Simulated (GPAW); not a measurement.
## TiC: relaxation of cell and atoms with PBEsol

Crystal: TiC.

```
Ti C
1.0
     0.00000    2.16572    2.16572
     2.16572    0.00000    2.16572
     2.16572    2.16572    0.00000
Ti C
1 1
Direct
  0.00000 0.00000 0.00000
  0.50000 0.50000 0.50000
```

The cell is a database's computed one.

* Program: GPAW 26.7.0
* Task: relaxation of cell and atoms
* Functional: PBEsol
* Potentials or basis: PAW data sets generated in the run's folder for this functional
* Cutoff: 800 eV
* Basis: pw
* k mesh: 11 × 11 × 11
* Occupations: fermi-dirac, width 0.05 eV
* Spin: no spin polarisation
* Target pressure: 20 GPa
* Maxiter: 150
* Optimizer: BFGS
* Fmax: 0.02 eV/Å
* Max steps: 60
* Target pressure: 20 GPa
* Convergence: density=1e-05 forces=0.0001

| Property | Result |
| --- | --- |
| Relaxed volume | 9.30 Å³/atom |
| Relaxed cell | a = 2.974 Å, b = 2.974 Å, c = 2.974 Å, α = 60.00°, β = 60.00°, γ = 60.00° |
| Space group after relaxing (to 0.05 Å) | Fm-3m (No. 225) |
| Energy change on relaxing (the enthalpy is what falls) | +35.7 meV/atom |
| Ionic steps | 4 |
| Pressure after relaxing | 19.9 GPa |
| Band gap on the k mesh | none (metal or under the smearing width) |

Step by step:
| step | energy change (eV) | largest force (eV/Å) | pressure (GPa) | volume (Å³) |
| --- | --- | --- | --- | --- |
| 1 | 0.0000 | 0.0000 | -5.85 | 20.32 |
| 2 | -0.0034 | 0.0000 | 3.41 | 19.61 |
| 3 | 0.0826 | 0.0000 | 21.51 | 18.52 |
| 4 | 0.0714 | 0.0000 | 19.93 | 18.61 |

Final structure:
```
Ti C
1.0
     0.00000    2.10326    2.10326
     2.10326    0.00000    2.10326
     2.10326    2.10326    0.00000
Ti C
1 1
Cartesian
  0.0000 0.0000 0.0000
  2.1033 2.1033 2.1033
```

Levels at points of the mesh, in eV from the Fermi level:
```csv
k point,band 6,band 7,band 8,band 9,band 10,band 11
"(0.00, 0.00, 0.00)",0.62,0.62,0.62,1.74,1.74,1.74
```

Wall time 56 s on 1 thread of Intel(R) Xeon(R) Platinum 8488C (Sapphire Rapids), with other jobs on the host, peak memory 0.21 GiB.

Caveat: the real-space grid changes only in steps as the cell moves.
